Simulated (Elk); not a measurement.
**BiTe in Elk: convergence with epspot**

BiTe:

```
Bi Te
1.0
     0.00000    3.23500    3.23500
     3.23500    0.00000    3.23500
     3.23500    3.23500    0.00000
Bi Te
1 1
Direct
  0.01719 0.00318 0.96829
  0.49444 0.52609 0.47566
```

The cell isn't the ideal one: atoms moved at random, drawn with an rms of 0.1 Å.

```yaml
Program: Elk 11.2.3 (patched build)
Task: convergence study
Functional: PBE
Potentials_or_basis: APW+lo
rgkmax: 8
k_mesh: 5 × 5 × 5
Occupations: fermi-dirac, width 0.05 eV
Spin: no spin polarisation
```

These are the settings of the first run; the series varies epspot, with any setting tied to it.

Hardware: 4 threads of Intel(R) Xeon(R) 6975P-C (Granite Rapids), with other jobs on the host.

| epspot | energy less the tightest run, at zero smearing (meV/atom) | largest force (eV/Å) | SCF cycles | CPU time (s) | peak memory (GiB) |
| --- | --- | --- | --- | --- | --- |
| 0.01 atomic units | -302.13 | 0.381 | 8 | 42 | 0.16 |
| 0.001 atomic units | -302.13 | 0.381 | 8 | 41 | 0.16 |
| 0.0001 atomic units | -115.96 | 0.389 | 9 | 48 | 0.17 |
| 1e-05 atomic units | 0.00 | 0.390 | 12 | 58 | 0.17 |
| 1e-06 atomic units | -0.11 | 0.390 | 13 | 61 | 0.16 |
| 1e-07 atomic units | 0.02 | 0.390 | 15 | 70 | 0.16 |
| 1e-08 atomic units | 0.00 | 0.390 | 18 | 83 | 0.16 |

Against the tightest run, the energy stays within 1 meV/atom from 1e-05 atomic units on; the largest force stays within 0.005 eV/Å from 0.0001 atomic units on. The tightest run that finished is the yardstick and may itself not be fully converged.

Caveat, for the tightest run too: with lmaxo under 10 this program's forces and energies of distorted or low-symmetry cells aren't converged; forces at this basis size can be off by some per cent; some core charge leaks from the spheres.
